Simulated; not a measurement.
## BaBrF: do energies and stresses tell the same story?

All numbers below come from an electronic-structure code, DFT LDA, scalar-relativistic, plane waves, PAW.

Cutoff 420 eV; k points 6×6×4 on the computed 6-atom cell (Γ-centred); Gaussian smearing, width 0.02 eV; no spin polarisation.

Relaxed cell: P4/nmm, a = 4.401 Å, b = 4.401 Å, c = 7.240 Å, α = 90.00°, β = 90.00°, γ = 90.00°, 6 atoms in the primitive cell. Whether it is the stable form of this composition wasn't checked.

Energies at zero smearing and pressures from the stress tensor, at volumes with shape and atoms relaxed:
```json
{"V (Å³/atom)": "21.970", "E − E(first) (meV/atom)": "0.00", "P (GPa)": "3.64"}
{"V (Å³/atom)": "22.671", "E − E(first) (meV/atom)": "-11.45", "P (GPa)": "1.65"}
{"V (Å³/atom)": "23.373", "E − E(first) (meV/atom)": "-14.91", "P (GPa)": "-0.01"}
{"V (Å³/atom)": "24.074", "E − E(first) (meV/atom)": "-11.77", "P (GPa)": "-1.39"}
{"V (Å³/atom)": "24.775", "E − E(first) (meV/atom)": "-3.15", "P (GPa)": "-2.52"}
```

**Question.** Check P = −dE/dV between neighbouring volumes, and get the bulk modulus from the pressures alone.

**Answer.** With 1 eV/Å³ = 160.2 GPa:
```csv
middle V (Å³/atom),−ΔE/ΔV (GPa),mean P (GPa)
22.321,2.617,2.647
23.022,0.791,0.821
23.723,-0.719,-0.700
24.424,-1.968,-1.955
```

The two differ by 0.03 GPa at most. The mean of two end pressures misses the average over a step by about ΔV² P″/12, up to 0.03 GPa here; with that taken off 0.01 GPa remains. Around V = 23.373 Å³/atom, the two neighbours give B = −V ΔP/ΔV = 23.373 × 3.04 / 1.402 = 50.7 GPa, against B0 = 50.3 GPa from the Birch–Murnaghan fit of the energies.

Cost: 6 runs of about 3.8 core-minutes in all, on Arm Neoverse V2 (shared hosts).